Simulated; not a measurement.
**ZrN: relaxation**

The task, for ZrN: relax the crystal.

The COD entry's cell or inner coordinates are ideal or old and differ from later refinements, so a difference from it is no clean test against experiment.

Method: DFT PBE+D3(BJ), scalar-relativistic, plane waves, PAW.

## 1. The starting structure

The structure is cubic, space group Fm-3m (No. 225). Conventional cell: a = 4.600 Å, b = 4.600 Å, c = 4.600 Å, α = 90.00°, β = 90.00°, γ = 90.00°. Zr (site symmetry m-3m) has 6 N at 2.30 Å as nearest neighbours. N (site symmetry m-3m) has 6 Zr at 2.30 Å as nearest neighbours.

Coordinates:

```
Zr N
1.0
     0.00000    2.30000    2.30000
     2.30000    0.00000    2.30000
     2.30000    2.30000    0.00000
Zr N
1 1
Cartesian
  2.3000 2.3000 2.3000
  0.0000 0.0000 0.0000
```

The structure comes from the Crystallography Open Database.

## 2. Quick check of gap, pressure and forces

input.yaml

```yaml
crystal:
  lattice:
    - [0.0, 2.3, 2.3]
    - [2.3, 0.0, 2.3]
    - [2.3, 2.3, 0.0]
  atoms:
    - { symbol: Zr, position: [0.5, 0.5, 0.5] }
    - { symbol: "N", position: [0.0, 0.0, 0.0] }
basis:
  ecutwfc: 420
kpoints:
  mp_grid: { grid: [6, 6, 6] }
hamiltonian:
  xc: pbe
  dispersion: d3bj
scf:
  occupations: { method: gaussian, width: 0.1 }
output:
  forces: true
  stress: true
  eigenvalues: true
```

Command:

```sh
dft run input.yaml --threads 2 --pin off --max-ram 5120MiB --backend cpu --events-out ev --progress --plain --runs-dir out
```

The log of the run, shortened:

```text
Warning: RAYON_NUM_THREADS=2 ignored (pool sized by the plan → 2); use --threads N
[...]
Pseudopotentials: kind: paw
Pseudopotential: Zr, paw, valence charge 12, recommended cutoff 420 eV (normal), Zr.paw
Pseudopotential: N, paw, valence charge 5, recommended cutoff 420 eV (normal), N.paw
Functional definition: PBE
[...]
Crystal: 2 atoms, lattice volume = 24.334 Å³
Basis set: ecut = 420 eV, 531 PW (Γ), exchange–correlation on 48×48×48 points (8 copies of the dense FFT grid, shifted against one another)
Bands: 13, of which v1, the nominal top of the filled ones, is band 9 counted from 1 (8 counted from 0)
Symmetry: 48 space group operations
Space group: Fm-3m (ITA 225), of the structure as read, at distance tolerance 2.9e-5 Å
k-points: 16 of 216
[...]
SCF iter   1: F=—  HF=-4572.186706 eV  |F-HF|=—  |Δ(HF+E_count)|=         —  Δρ=2.61e-3  dr2=2.24e-3  ethr=1.77e-3  ⟨swp⟩=5.0  Hψ=1008  notcnv=0
[...]
SCF iter   6: F=-4572.185913 eV  HF=-4572.185913 eV  |F-HF|=1.09e-10  |Δ(HF+E_count)|=   2.73e-9  Δρ=1.15e-6  dr2=2.06e-10  ethr=3.52e-11  ⟨swp⟩=2.9  Hψ=686  notcnv=0
[...]
SCF converged after 6 iterations
Free energy (F): -4572.185913 eV
[...]
E sigma→0 (E₀):  -4572.184742 eV
Entropy (-TS):   -0.002341 eV (-1.171 meV/atom)
Fermi energy:    17.670726 eV
[...]
--- Forces (eV/Å), atoms counted from 1 ---
  atom   1  Zr     0.00000000    -0.00000000    -0.00000000
  atom   2  N     -0.00000000     0.00000000    -0.00000000
[...]
--- Stress (GPa, compression-positive) ---
       -6.868618       0.000000       0.000000
       -0.000000      -6.868618      -0.000000
       -0.000000       0.000000      -6.868618
  P = ⅓ Tr σ = -6.8686 GPa (-68.686 kbar)
--- Band table (eV; the first three rows and the last of 16) ---
  k-point 0: bands = ["-32.1357", "-9.7657", "-9.7657", "-9.7657", "1.2731", "14.8702", "14.8702", "14.8702", "17.0946", "17.0946", "17.0946", "19.0496", "19.0496"]
[...]
```

Wall time 0.33 s (2 threads of Intel Xeon Platinum 8488C (Sapphire Rapids), shared host); peak memory 0.31 GiB.

Read-out: pressure -6.9 GPa, largest force 0.00 eV/Å, gap on this mesh none (metal). By this gap the next run takes a mesh of 14×14×14.

## 3. Full relaxation

input.yaml: that of step 2 with these lines changed.

```diff
@@ -11,3 +11,3 @@
 kpoints:
-  mp_grid: { grid: [6, 6, 6] }
+  mp_grid: { grid: [14, 14, 14] }
 hamiltonian:
@@ -21 +21,6 @@
   eigenvalues: true
+relax:
+  adjacent_minimum: "off"
+  f_tol: 0.02
+  max_steps: 70
+  cell: { stress_tol: 0.1 }
```

Command:

```sh
dft run input.yaml --threads 2 --pin off --max-ram 5120MiB --backend cpu --events-out ev --progress --plain --runs-dir out
```

The log of the run:

```text
Warning: RAYON_NUM_THREADS=2 ignored (pool sized by the plan → 2); use --threads N
Engine: dft, x86_64-unknown-linux-gnu
[... 4 set-up lines as earlier in the session ...]
  parameter kappa = 0.804
  parameter beta = 0.06672455060314922
  exchange = pbe_x(kappa = kappa, mu = beta*pi^2/3)
  correlation = pbe_c(beta = beta)
Crystal: 2 atoms, lattice volume = 24.334 Å³
Basis set: ecut = 420 eV, 531 PW (Γ), exchange–correlation on 48×48×48 points (8 copies of the dense FFT grid, shifted against one another)
Bands: 13, of which v1, the nominal top of the filled ones, is band 9 counted from 1 (8 counted from 0)
[... 2 set-up lines as earlier in the session ...]
k-points: 104 of 2744
Non-local potential: Zr, projectors of the file, l = 0: 3, l = 1: 2, l = 2: 2, l = 3: 2
Non-local potential: N, projectors of the file, l = 0: 2, l = 1: 2, l = 2: 1
PAW form: soft (Blöchl's): semilocal exchange-correlation on the pseudo side does not see the compensation charge
PAW one-centre angular grid: Zr, 590 points (default); XC on 64 Gauss nodes
PAW one-centre angular grid: N, 110 points (default); XC on 64 Gauss nodes
Initial density: superposition of atomic densities (neutral atoms: chi_scale 0, normalization atom), corrected by the library's trained network
Initial wavefunctions: pseudopotential atomic-orbital guess
Functional: x = pbe(κ = 0.804, μ = 0.2195149727645171), c = pbe(β = 0.06672455060314922)
SCF iter   1: F=—  HF=-4572.152775 eV  |F-HF|=—  |Δ(HF+E_count)|=         —  Δρ=1.47e-3  dr2=6.27e-4  ethr=1.77e-3  ⟨swp⟩=5.0  Hψ=6538  notcnv=0
preconditioner: auto → none  [metal: Δε(μ)=0.013 eV  Ē_g=18.799 eV  σ=0.100 eV  W_gap=0.07  n_scr=8 (ndim 8)  ℏωp=29.2 eV  f_vac=0.000  D(μ)=0.99/eV (n_scr^D=8)  sad-step TF]
SCF iter   2: F=—  HF=-4572.152490 eV  |F-HF|=—  |Δ(HF+E_count)|=   2.85e-4  Δρ=9.31e-4  dr2=2.72e-4  ethr=3.69e-6  ⟨swp⟩=2.5  Hψ=2871  notcnv=0
SCF iter   3: F=—  HF=-4572.152467 eV  |F-HF|=—  |Δ(HF+E_count)|=   2.34e-5  Δρ=2.70e-4  dr2=1.55e-5  ethr=1.60e-6  ⟨swp⟩=2.1  Hψ=1650  notcnv=0
SCF iter   4: F=—  HF=-4572.152457 eV  |F-HF|=—  |Δ(HF+E_count)|=   1.00e-5  Δρ=5.90e-5  dr2=6.07e-7  ethr=9.14e-8  ⟨swp⟩=2.0  Hψ=2176  notcnv=0
iter 5 did not close the SCF: its close was put off for the readings that it lacked (scf_convergence_deferred on its scf_iter line)
SCF iter   5: F=-4572.152457 eV  HF=-4572.152457 eV  |F-HF|=1.16e-8  |Δ(HF+E_count)|=   9.37e-8  Δρ=1.07e-5  dr2=1.52e-8  ethr=3.57e-9  ⟨swp⟩=2.0  Hψ=2207  notcnv=0
SCF iter   6: F=-4572.152457 eV  HF=-4572.152457 eV  |F-HF|=7.66e-10  |Δ(HF+E_count)|=   2.01e-8  Δρ=2.82e-6  dr2=1.21e-9  ethr=8.95e-11  ⟨swp⟩=3.0  Hψ=4575  notcnv=0
SCF 1 converged in 6 iterations: F = -4572.152457 eV  dr2 = 1.21e-9
relax step   1: F+E_penalty+E_count = -4572.15245681 eV  Δ(F+E_penalty+E_count) = +0.000e0 eV  max|allowed force component| = 2.018e-29 eV/Å  Δτ_max = 0.0000 Å  P = -6.635 GPa  Ω = 24.334 Å³  (6 SCF iters, dr2 threshold 1.00e-7 eV, accepted)
Crystal: 2 atoms, lattice volume = 23.283 Å³
Basis set: ecut = 420 eV, 459 PW (Γ), exchange–correlation on 48×48×48 points (8 copies of the dense FFT grid, shifted against one another)
Initial density: handed on by an earlier stage of this run
Initial wavefunctions: those handed on with the density
iter 1 solved again at ethr=6.74e-5 eV; its pass at ethr=3.10e-3 eV (dr2=1.15e-2 eV) is discarded
SCF iter   1: F=—  HF=-4572.164826 eV  |F-HF|=—  |Δ(HF+E_count)|=         —  Δρ=6.80e-3  dr2=1.17e-2  ethr=6.74e-5  ⟨swp⟩=1.0  Hψ=8490  notcnv=0
preconditioner: auto → none  [metal: Δε(μ)=0.013 eV  Ē_g=19.091 eV  σ=0.100 eV  W_gap=0.07  n_scr=8 (ndim 8)  ℏωp=29.8 eV  f_vac=0.000  D(μ)=0.93/eV (n_scr^D=8)]
SCF iter   2: F=—  HF=-4572.162298 eV  |F-HF|=—  |Δ(HF+E_count)|=   2.53e-3  Δρ=1.79e-3  dr2=9.89e-4  ethr=6.74e-5  ⟨swp⟩=2.1  Hψ=1589  notcnv=0
SCF iter   3: F=—  HF=-4572.162086 eV  |F-HF|=—  |Δ(HF+E_count)|=   2.13e-4  Δρ=3.09e-4  dr2=1.82e-5  ethr=5.82e-6  ⟨swp⟩=2.1  Hψ=1598  notcnv=0
SCF iter   4: F=—  HF=-4572.162080 eV  |F-HF|=—  |Δ(HF+E_count)|=   5.13e-6  Δρ=4.21e-5  dr2=1.90e-7  ethr=1.07e-7  ⟨swp⟩=2.3  Hψ=1822  notcnv=0
iter 5 did not close the SCF: its close was put off for the readings that it lacked (scf_convergence_deferred on its scf_iter line)
SCF iter   5: F=-4572.162081 eV  HF=-4572.162081 eV  |F-HF|=1.09e-9  |Δ(HF+E_count)|=   8.89e-8  Δρ=3.51e-6  dr2=9.94e-10  ethr=1.12e-9  ⟨swp⟩=2.3  Hψ=2234  notcnv=0
SCF iter   6: F=-4572.162081 eV  HF=-4572.162081 eV  |F-HF|=9.09e-12  |Δ(HF+E_count)|=   1.15e-9  Δρ=2.67e-7  dr2=9.84e-12  ethr=5.85e-12  ⟨swp⟩=1.1  Hψ=4034  notcnv=0
SCF 2 converged in 6 iterations: F = -4572.162081 eV  dr2 = 9.84e-12
relax step   2: F+E_penalty+E_count = -4572.16208053 eV  Δ(F+E_penalty+E_count) = -9.624e-3 eV  max|allowed force component| = 1.029e-29 eV/Å  Δτ_max = 0.0000 Å  P = +4.880 GPa  Ω = 23.283 Å³  energy of the carried Pulay correction = +2.419e-3 eV  (6 SCF iters, dr2 threshold 2.00e-7 eV, accepted)
Crystal: 2 atoms, lattice volume = 23.717 Å³
iter 1 solved again at ethr=1.47e-5 eV; its pass at ethr=3.10e-3 eV (dr2=2.50e-3 eV) is discarded
SCF iter   1: F=—  HF=-4572.167832 eV  |F-HF|=—  |Δ(HF+E_count)|=         —  Δρ=2.97e-3  dr2=2.30e-3  ethr=1.47e-5  ⟨swp⟩=1.0  Hψ=7583  notcnv=0
preconditioner: auto → none  [metal: Δε(μ)=0.010 eV  Ē_g=18.948 eV  σ=0.100 eV  W_gap=0.06  n_scr=8 (ndim 8)  ℏωp=29.5 eV  f_vac=0.000  D(μ)=1.00/eV (n_scr^D=14)]
SCF iter   2: F=—  HF=-4572.167345 eV  |F-HF|=—  |Δ(HF+E_count)|=   4.87e-4  Δρ=7.89e-4  dr2=1.99e-4  ethr=1.35e-5  ⟨swp⟩=2.0  Hψ=1565  notcnv=0
SCF iter   3: F=—  HF=-4572.167298 eV  |F-HF|=—  |Δ(HF+E_count)|=   4.69e-5  Δρ=1.36e-4  dr2=3.82e-6  ethr=1.17e-6  ⟨swp⟩=2.0  Hψ=1567  notcnv=0
iter 4 did not close the SCF: its close was put off for the readings that it lacked (scf_convergence_deferred on its scf_iter line)
SCF iter   4: F=-4572.167298 eV  HF=-4572.167298 eV  |F-HF|=1.29e-8  |Δ(HF+E_count)|=   1.69e-7  Δρ=2.01e-5  dr2=4.63e-8  ethr=2.24e-8  ⟨swp⟩=2.2  Hψ=1733  notcnv=0
iter 5 did not close the SCF: its close was put off for the readings that it lacked (scf_convergence_deferred on its scf_iter line)
SCF iter   5: F=-4572.167298 eV  HF=-4572.167298 eV  |F-HF|=2.41e-10  |Δ(HF+E_count)|=   1.91e-8  Δρ=1.70e-6  dr2=2.23e-10  ethr=2.73e-10  ⟨swp⟩=2.4  Hψ=2228  notcnv=0
SCF iter   6: F=-4572.167298 eV  HF=-4572.167298 eV  |F-HF|=1.82e-12  |Δ(HF+E_count)|=  2.56e-10  Δρ=1.83e-7  dr2=1.85e-12  ethr=1.31e-12  ⟨swp⟩=1.0  Hψ=3928  notcnv=0
SCF 3 converged in 6 iterations: F = -4572.167298 eV  dr2 = 1.85e-12
relax step   3: F+E_penalty+E_count = -4572.16729794 eV  Δ(F+E_penalty+E_count) = -5.217e-3 eV  max|allowed force component| = 1.170e-29 eV/Å  Δτ_max = 0.0000 Å  P = -0.200 GPa  Ω = 23.717 Å³  energy of the carried Pulay correction = +1.407e-3 eV  (6 SCF iters, dr2 threshold 2.00e-7 eV, accepted)
Crystal: 2 atoms, lattice volume = 23.699 Å³
iter 1 solved again at ethr=2.32e-8 eV; its pass at ethr=3.10e-3 eV (dr2=3.95e-6 eV) is discarded
SCF iter   1: F=—  HF=-4572.167355 eV  |F-HF|=—  |Δ(HF+E_count)|=         —  Δρ=1.18e-4  dr2=3.64e-6  ethr=2.32e-8  ⟨swp⟩=1.1  Hψ=7291  notcnv=0
preconditioner: auto → none  [metal: Δε(μ)=0.011 eV  Ē_g=18.961 eV  σ=0.100 eV  W_gap=0.06  n_scr=8 (ndim 8)  ℏωp=29.5 eV  f_vac=0.000  D(μ)=0.98/eV (n_scr^D=8)]
SCF iter   2: F=—  HF=-4572.167350 eV  |F-HF|=—  |Δ(HF+E_count)|=   4.29e-6  Δρ=3.09e-5  dr2=3.06e-7  ethr=2.14e-8  ⟨swp⟩=2.1  Hψ=1578  notcnv=0
iter 3 did not close the SCF: its close was put off for the readings that it lacked (scf_convergence_deferred on its scf_iter line)
SCF iter   3: F=-4572.167350 eV  HF=-4572.167350 eV  |F-HF|=2.53e-9  |Δ(HF+E_count)|=   6.67e-8  Δρ=5.40e-6  dr2=6.04e-9  ethr=1.80e-9  ⟨swp⟩=2.0  Hψ=1572  notcnv=0
iter 4 did not close the SCF: its close was put off for the readings that it lacked (scf_convergence_deferred on its scf_iter line)
SCF iter   4: F=-4572.167350 eV  HF=-4572.167350 eV  |F-HF|=2.18e-11  |Δ(HF+E_count)|=  2.46e-10  Δρ=7.93e-7  dr2=6.91e-11  ethr=3.56e-11  ⟨swp⟩=2.2  Hψ=1909  notcnv=0
iter 5 did not close the SCF: its close was put off for the readings that it lacked (scf_convergence_deferred on its scf_iter line)
SCF iter   5: F=-4572.167350 eV  HF=-4572.167350 eV  |F-HF|=1.82e-12  |Δ(HF+E_count)|=  2.73e-11  Δρ=6.10e-8  dr2=3.06e-13  ethr=1.00e-12  ⟨swp⟩=1.4  Hψ=1603  notcnv=0
SCF iter   6: F=-4572.167350 eV  HF=-4572.167350 eV  |F-HF|=9.09e-13  |Δ(HF+E_count)|=  2.73e-12  Δρ=6.27e-9  dr2=1.39e-15  ethr=1.00e-12  ⟨swp⟩=1.0  Hψ=3120  notcnv=0
SCF 4 converged in 6 iterations: F = -4572.167350 eV  dr2 = 1.39e-15
relax step   4: F+E_penalty+E_count = -4572.16735022 eV  Δ(F+E_penalty+E_count) = -5.228e-5 eV  max|allowed force component| = 8.530e-30 eV/Å  Δτ_max = 0.0000 Å  P = -0.000 GPa  Ω = 23.699 Å³  energy of the carried Pulay correction = +1.448e-3 eV  (6 SCF iters, dr2 threshold 9.95e-8 eV, accepted)
Initial wavefunctions: pseudopotential atomic-orbital guess (no wavefunctions were taken with the density)
iter 1 solved again at ethr=3.06e-8 eV; its pass at ethr=3.10e-3 eV (dr2=5.21e-6 eV) is discarded
SCF iter   1: F=—  HF=-4572.166032 eV  |F-HF|=—  |Δ(HF+E_count)|=         —  Δρ=1.21e-4  dr2=5.31e-7  ethr=3.06e-8  ⟨swp⟩=3.3  Hψ=10759  notcnv=0
preconditioner: auto → none  [metal: Δε(μ)=0.011 eV  Ē_g=18.960 eV  σ=0.100 eV  W_gap=0.06  n_scr=8 (ndim 8)  ℏωp=29.5 eV  f_vac=0.000  D(μ)=0.98/eV (n_scr^D=8)]
SCF iter   2: F=—  HF=-4572.166030 eV  |F-HF|=—  |Δ(HF+E_count)|=   2.73e-6  Δρ=5.71e-5  dr2=8.51e-8  ethr=3.12e-9  ⟨swp⟩=2.0  Hψ=1768  notcnv=0
SCF iter   3: F=—  HF=-4572.166030 eV  |F-HF|=—  |Δ(HF+E_count)|=   3.32e-7  Δρ=7.60e-6  dr2=1.66e-9  ethr=5.00e-10  ⟨swp⟩=2.0  Hψ=1825  notcnv=0
iter 4 did not close the SCF: its close was put off for the readings that it lacked (scf_convergence_deferred on its scf_iter line)
SCF iter   4: F=-4572.166030 eV  HF=-4572.166030 eV  |F-HF|=1.36e-11  |Δ(HF+E_count)|=   7.01e-9  Δρ=5.94e-7  dr2=3.14e-11  ethr=9.78e-12  ⟨swp⟩=2.0  Hψ=1855  notcnv=0
iter 5 did not close the SCF: its close was put off for the readings that it lacked (scf_convergence_deferred on its scf_iter line)
SCF iter   5: F=-4572.166030 eV  HF=-4572.166030 eV  |F-HF|=9.09e-13  |Δ(HF+E_count)|=  1.91e-11  Δρ=1.33e-7  dr2=1.82e-12  ethr=1.00e-12  ⟨swp⟩=1.0  Hψ=1352  notcnv=0
SCF iter   6: F=-4572.166030 eV  HF=-4572.166030 eV  |F-HF|=1.82e-12  |Δ(HF+E_count)|=  2.73e-12  Δρ=1.69e-8  dr2=3.12e-14  ethr=1.00e-12  ⟨swp⟩=2.0  Hψ=3946  notcnv=0
SCF 5 converged in 6 iterations: F = -4572.166030 eV  dr2 = 3.12e-14
relax step   5: F+E_penalty+E_count = -4572.16602985 eV  Δ(F+E_penalty+E_count) = +1.320e-3 eV  max|allowed force component| = 6.640e-30 eV/Å  Δτ_max = 0.0000 Å  P = -0.085 GPa  Ω = 23.699 Å³  stress off target by 8.47e-2 GPa  SCF on the basis re-selected at this cell (its energy is not comparable with the rows above)  (6 SCF iters)
basis re-selected at this cell: Δ(F+E_penalty+E_count) = +1.320e-3 eV, ΔP = -0.084 GPa vs the last step (what re-selecting the basis moved, of the pressure what is left beyond the Pulay correction that the steps carried, after the strain that the cell walked since its last selection, with what the two solves' SCF thresholds leave and, on support functions, any second-order correction that the steps lacked; it is no measure of the basis error at this ecutwfc). This SCF's stress stands 8.47e-2 GPa from its target on what of the cell is left free (relax.cell.stress_tol is 1.00e-1 GPa) and its largest allowed force component is 6.64e-30 eV/Å (relax.f_tol is 2.00e-2 eV/Å): within both
SCF converged after 6 iterations
Free energy (F): -4572.166030 eV
Harris-Foulkes:  -4572.166030 eV  (|F-HF|=1.82e-12)
Internal energy: -4572.161132 eV  (E = F + TS)
E sigma→0 (E₀):  -4572.163581 eV
Entropy (-TS):   -0.004897 eV (-2.449 meV/atom)
Fermi energy:    18.010403 eV
--- Per-component energies (eV) ---
  E_band       = -20.713488
  E_kinetic    = 468.855145
  E_local      = -613.282217  (includes V_loc(G=0)·N_el)
  E_nonlocal   = 123.209295
  E_hartree    = 185.095655
  E_xc         = -224.668362
  E_vxc        = -271.286483  (∫ρ·V_xc dr)
  E_paw        = -3080.522619  (= ΣΔE_a)
  E_vpaw       = -98.400654  (= ΣTr[D̂ρ^β])
  E_aug_tail   = 0.000117  (compensation charges beyond the density's cutoff)
  E_ewald      = -1429.981007
  E_disp       = -0.867138  (pairwise vdW)
  E_smearing   = -0.004897  (= −TS)
  E_closure    = 0.000000  (closes the sum)
  Σ components = -4572.166030   (vs F -4572.166030, Δ=0.00e0)
--- Forces (eV/Å), atoms counted from 1 ---
  atom   1  Zr     0.00000000    -0.00000000     0.00000000
  atom   2  N     -0.00000000     0.00000000     0.00000000
  max |Σ_I F_I| component: 1.20e-29 eV/Å
--- Stress (GPa, compression-positive) ---
       -0.084736      -0.000000      -0.000000
       -0.000000      -0.084736      -0.000000
       -0.000000       0.000000      -0.084736
  P = ⅓ Tr σ = -0.0847 GPa (-0.847 kbar)
--- Band table (eV; the first three rows and the last of 104) ---
  k-point 0: bands = ["-31.5493", "-9.1546", "-9.1546", "-9.1546", "1.6423", "15.3155", "15.3155", "15.3155", "17.5869", "17.5869", "17.5869", "19.6144", "19.6144"]
  k-point 1: bands = ["-31.5419", "-9.2233", "-9.1595", "-9.1595", "1.7509", "14.8694", "15.0082", "15.0082", "17.7447", "17.7466", "17.7466", "20.0031", "20.0031"]
  k-point 2: bands = ["-31.5210", "-9.4106", "-9.1732", "-9.1732", "2.0541", "13.9086", "14.3523", "14.3523", "18.0319", "18.1514", "18.1514", "20.9599", "20.9599"]
  k-point 103: bands = ["-31.3472", "-9.9056", "-9.7721", "-9.5977", "2.7548", "12.5949", "13.2349", "13.2645", "18.2864", "19.7847", "22.6463", "22.7280", "24.0184"]
--- Relaxed structure (4 steps of the walk, 4 accepted, 1 SCFs on fresh bases) ---
  F+E_penalty+E_count = -4572.16602985 eV   max|allowed force component| = 6.640e-30 eV/Å   (the final SCF, on the basis selected at the relaxed cell)
  cell:  # Å, volume = 23.6994 Å³
    - [7.802288429805292e-35, 2.2798305787420907, 2.2798305787420907]
    - [2.2798305787420907, 1.0970972907884925e-33, 2.2798305787420907]
    - [2.2798305787420907, 2.2798305787420907, 1.12098184723703e-33]
  atoms:
    - { symbol: Zr, position: [0.5, 0.5, 0.5] }
    - { symbol: N, position: [-3.925128962740024e-36, 9.158634246398612e-36, 1.6572766731585278e-35] }
```

Wall time 4.4 s (2 threads of Intel Xeon Platinum 8488C (Sapphire Rapids), shared host); peak memory 0.41 GiB.

The steps of the relaxation:

| step | energy from step 1 (eV/cell) | largest force component (eV/Å) | pressure (GPa) | volume (Å³) |
| --- | --- | --- | --- | --- |
| 1 | 0.0000 | 0.0000 | -6.64 | 24.33 |
| 2 | -0.0096 | 0.0000 | 4.88 | 23.28 |
| 3 | -0.0148 | 0.0000 | -0.20 | 23.72 |
| 4 | -0.0149 | 0.0000 | 0.00 | 23.70 |
| 5 | -0.0136 | 0.0000 | -0.08 | 23.70 |

Step 1 is the start. Step 5 repeats the geometry before it on a plane-wave basis chosen anew for that cell, so its energy need not be comparable with the rows above.

Lengths and angles in the start's conventional setting:

|  | before | after | change |
| --- | --- | --- | --- |
| a (Å) | 4.600 | 4.560 | -0.9 % |
| b (Å) | 4.600 | 4.560 | -0.9 % |
| c (Å) | 4.600 | 4.560 | -0.9 % |
| volume (Å³/atom) | 12.17 | 11.85 | -2.6 % |
| shortest distance (Å) | 2.300 | 2.280 | -0.9 % |
| space group (0.01 Å) | Fm-3m | Fm-3m | same |

The run keeps the 48 symmetry operations of the start, so it could not have lowered the symmetry.

## 4. Results

| quantity | value |
| --- | --- |
| relaxed cell (conventional) | a = 4.560 Å, b = 4.560 Å, c = 4.560 Å, α = 90.00°, β = 90.00°, γ = 90.00° |
| space group (0.01 Å) | Fm-3m (No. 225) |
| volume | 11.85 Å³/atom |

**Reading.** The relaxed volume is 2.6 % smaller than at the start. The start is a reported cell, which holds thermal expansion that this zero-temperature run lacks. The final runs have no spin polarisation, so no magnetic state was tried and one may lie lower.
